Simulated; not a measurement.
## EuSe under changes of volume

One of the cells (29.661 Å³/atom); the others are scaled copies at fixed shape and fractional positions:

```xyz
2
Lattice="0.0000 3.0955 3.0955 3.0955 0.0000 3.0955 3.0955 3.0955 0.0000" Properties=species:S:1:pos:R:3 pbc="T T T"
Eu    0.0000    0.0000    0.0000
Se    3.0955    3.0955    3.0955
```

| Property | Result |
| --- | --- |
| Program | unnamed code |
| Functional | PBE |
| Potentials or basis | built-in PAW |
| Cutoff | 420 eV (not typed: the program's choice for these potentials) |
| k mesh | 8 × 8 × 8 |
| Occupations | fermi-dirac, width 0.05 eV |
| Spin | collinear spin, ferromagnetic start |
| Starting moments | [7.0, 0.0] μB |

| volume (Å³/atom) | energy over the lowest point (meV/atom) | pressure (GPa) | moment (μB per cell) |
| --- | --- | --- | --- |
| 27.882 | 1.86 | 1.0 | 6.98 |
| 28.475 | 0.00 | 0.0 | 6.98 |
| 29.068 | ? | ? | ? |
| 29.661 | 5.96 | -1.6 | 6.99 |
| 30.255 | 13.10 | -2.3 | 6.99 |
| 30.848 | 22.63 | -2.9 | 7.00 |
| 31.441 | 34.30 | -3.4 | 7.00 |

**Question.** What does the run at 29.068 Å³/atom give?

**Answer.** Energy over the lowest point 1.47 meV/atom; pressure -0.8 GPa; moment 6.99 μB per cell.

Worked out: A Birch-Murnaghan fit of order 3 (a polynomial in V^(-2/3)) to the other rows has its minimum at 28.50 Å³/atom with B0 = V·E''(V) = 43 GPa and B' = 4.4. It gives 1.49 meV/atom at 29.068 Å³/atom, against the run's 1.47, and -dE/dV = -0.8 GPa, against -0.8. A straight line through the other rows of the moment, of slope 0.00628 μB per Å³/atom, gives 6.99 μB, against the run's 6.99.

Energies are extrapolated to zero smearing.

Caveats: a cell with one magnetic atom can't hold antiferromagnetic order, which such compounds often take; without U or exact exchange the f levels are misplaced, which can close gaps and shift moments and volumes.

Cost: 7 timed runs behind this (PBE single point; inputs of 2 atoms) needed 7.3 to 8.8 s of wall time each (median 8 s), on one thread of Intel Xeon at 2.3 GHz. Launch command: `dft run input.yaml --threads 1 --pin off --max-ram 3584MiB --backend cpu --events-out ev --progress --plain --runs-dir out`. The hosts were shared with other jobs. The program was a development build.
